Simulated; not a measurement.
Input deck for the program, then the block of the output on the nuclei.

The cell is a computed structure from the Materials Project (it need not be an observed phase).

```yaml
crystal:
  lattice:
    - [9.063476, 0.0, 0.0]
    - [0.0, 4.530982, 4.446563]
    - [0.0, -4.530982, 4.446563]
  atoms:
    - { symbol: Al, position: [0.5, 0.500632, 0.500632] }
    - { symbol: Al, position: [0.0, 0.000632, 0.000632] }
    - { symbol: H, position: [0.690595, 0.141093, 0.501848] }
    - { symbol: H, position: [0.309405, 0.501848, 0.141093] }
    - { symbol: H, position: [0.809405, 0.641093, 0.001848] }
    - { symbol: H, position: [0.190595, 0.001848, 0.641093] }
    - { symbol: H, position: [0.681579, 0.87147, 0.493409] }
    - { symbol: H, position: [0.318421, 0.493409, 0.87147] }
    - { symbol: H, position: [0.818421, 0.37147, 0.993409] }
    - { symbol: H, position: [0.181579, 0.993409, 0.37147] }
    - { symbol: H, position: [0.820615, 0.006635, 0.628169] }
    - { symbol: H, position: [0.179385, 0.628169, 0.006635] }
    - { symbol: H, position: [0.679385, 0.506635, 0.128169] }
    - { symbol: H, position: [0.320615, 0.128169, 0.506635] }
    - { symbol: H, position: [0.811599, 0.998439, 0.360064] }
    - { symbol: H, position: [0.188401, 0.360064, 0.998439] }
    - { symbol: H, position: [0.688401, 0.498439, 0.860064] }
    - { symbol: H, position: [0.311599, 0.860064, 0.498439] }
    - { symbol: H, position: [0.063468, 0.367306, 0.49428] }
    - { symbol: H, position: [0.936532, 0.49428, 0.367306] }
    - { symbol: H, position: [0.436532, 0.867306, 0.99428] }
    - { symbol: H, position: [0.563468, 0.99428, 0.867306] }
    - { symbol: H, position: [0.065717, 0.631226, 0.499678] }
    - { symbol: H, position: [0.934283, 0.499678, 0.631226] }
    - { symbol: H, position: [0.434283, 0.131226, 0.999678] }
    - { symbol: H, position: [0.565717, 0.999678, 0.131226] }
    - { symbol: "N", position: [0.75075, 0.001695, 0.498813] }
    - { symbol: "N", position: [0.24925, 0.498813, 0.001695] }
    - { symbol: "N", position: [0.74925, 0.501695, 0.998813] }
    - { symbol: "N", position: [0.25075, 0.998813, 0.501695] }
    - { symbol: "N", position: [0.0, 0.499894, 0.499894] }
    - { symbol: "N", position: [0.5, 0.999894, 0.999894] }
    - { symbol: F, position: [0.5, 0.295527, 0.295527] }
    - { symbol: F, position: [0.0, 0.795527, 0.795527] }
    - { symbol: F, position: [0.5, 0.706078, 0.706078] }
    - { symbol: F, position: [0.0, 0.206078, 0.206078] }
    - { symbol: F, position: [0.692729, 0.438058, 0.563468] }
    - { symbol: F, position: [0.307271, 0.563468, 0.438058] }
    - { symbol: F, position: [0.807271, 0.938058, 0.063468] }
    - { symbol: F, position: [0.192729, 0.063468, 0.938058] }
    - { symbol: F, position: [0.562636, 0.693805, 0.308414] }
    - { symbol: F, position: [0.437364, 0.308414, 0.693805] }
    - { symbol: F, position: [0.937364, 0.193805, 0.808414] }
    - { symbol: F, position: [0.062636, 0.808414, 0.193805] }
kpoints:
  mp_grid: { grid: [3, 4, 4] }
scf:
  occupations: { method: fermi_dirac, width: 0.02 }
hamiltonian:
  xc: r2scan
  pseudopotentials: { kind: paw }
output:
  forces: true
  stress: true
  populations: true
  efg:
    quadrupole_moments_barn: { Al: 0.1466, H: 0.00285783, "N": 0.02044 }
    contact_densities: true
  write_density: true
  write_potential: true
  elf: true
  volumetric_format: npy
```

```sh
dft run input.yaml --threads 1 --pin off --max-ram 2560MiB --backend cpu --events-out ev --progress --plain --runs-dir out
```

Of the output, the block on the nuclei alone is shown; the set-up, the SCF iterations, energies, forces and stress are cut. One atom of each set with nearly equal values is shown.

```
--- PAW observables at the nuclei: V_zz in 10²¹ V/m², potentials from the cell's mean, atoms counted from 1 ---
  atom   1  Al V_zz =    -0.265426   η = 0.2301   by run symmetry: allowed   C_q = -0.9409 MHz
            electrostatic potential = -1222.193117 V   contact ρ = 10059.463931 e/Å³
  atom   3  H  V_zz =    +2.704542   η = 0.0334   by run symmetry: allowed   C_q = +0.1869 MHz
            electrostatic potential = -33.473761 V   contact ρ = 2.864643 e/Å³
  atom   7  H  V_zz =    +2.743690   η = 0.0291   by run symmetry: allowed   C_q = +0.1896 MHz
            electrostatic potential = -33.460920 V   contact ρ = 2.873294 e/Å³
  atom  11  H  V_zz =    +2.764499   η = 0.0384   by run symmetry: allowed   C_q = +0.1910 MHz
            electrostatic potential = -33.480088 V   contact ρ = 2.871788 e/Å³
  atom  15  H  V_zz =    +2.711701   η = 0.0290   by run symmetry: allowed   C_q = +0.1874 MHz
            electrostatic potential = -33.483520 V   contact ρ = 2.861807 e/Å³
  atom  19  H  V_zz =    +3.375941   η = 0.0067   by run symmetry: allowed   C_q = +0.2333 MHz
            electrostatic potential = -33.375127 V   contact ρ = 3.035102 e/Å³
  atom  23  H  V_zz =    +3.181978   η = 0.0237   by run symmetry: allowed   C_q = +0.2199 MHz
            electrostatic potential = -33.443717 V   contact ρ = 2.965711 e/Å³
  atom  27  N  V_zz =    -0.099527   η = 0.9889   by run symmetry: allowed   C_q = -0.0492 MHz
            electrostatic potential = -505.260256 V   contact ρ = 1407.324037 e/Å³
  atom  31  N  V_zz =    +0.546967   η = 0.2673   by run symmetry: allowed   C_q = +0.2703 MHz
            electrostatic potential = -505.026223 V   contact ρ = 1407.580531 e/Å³
  atom  33  F  V_zz =    +5.083435   η = 0.0740   by run symmetry: allowed
            electrostatic potential = -733.818705 V   contact ρ = 3119.578272 e/Å³
  atom  35  F  V_zz =    +5.099795   η = 0.1456   by run symmetry: allowed
            electrostatic potential = -733.790377 V   contact ρ = 3119.576384 e/Å³
  atom  37  F  V_zz =    +4.884710   η = 0.2938   by run symmetry: allowed
            electrostatic potential = -733.675997 V   contact ρ = 3119.678190 e/Å³
  atom  41  F  V_zz =    +4.983073   η = 0.2818   by run symmetry: allowed
            electrostatic potential = -733.712800 V   contact ρ = 3119.659248 e/Å³
```

The run took 3.3 min of wall time (3.3 min of CPU time) and 1.4 GiB at its peak, on 1 thread of Arm Neoverse V1 (aarch64; 8 cores open to the job, memory cap 2.5 GiB, no GPU), a shared host with a load of 0.3 a core.

The largest force is 0.4 eV/Å, so the atoms aren't at the calculated equilibrium and relaxing them would move these values. With these PAW files V_zz is typically within 2 to 3 % of all-electron values, but misses above 10 % occur on Al. The lattice is static: at room temperature ammonium may turn and average the couplings of its hydrogen.
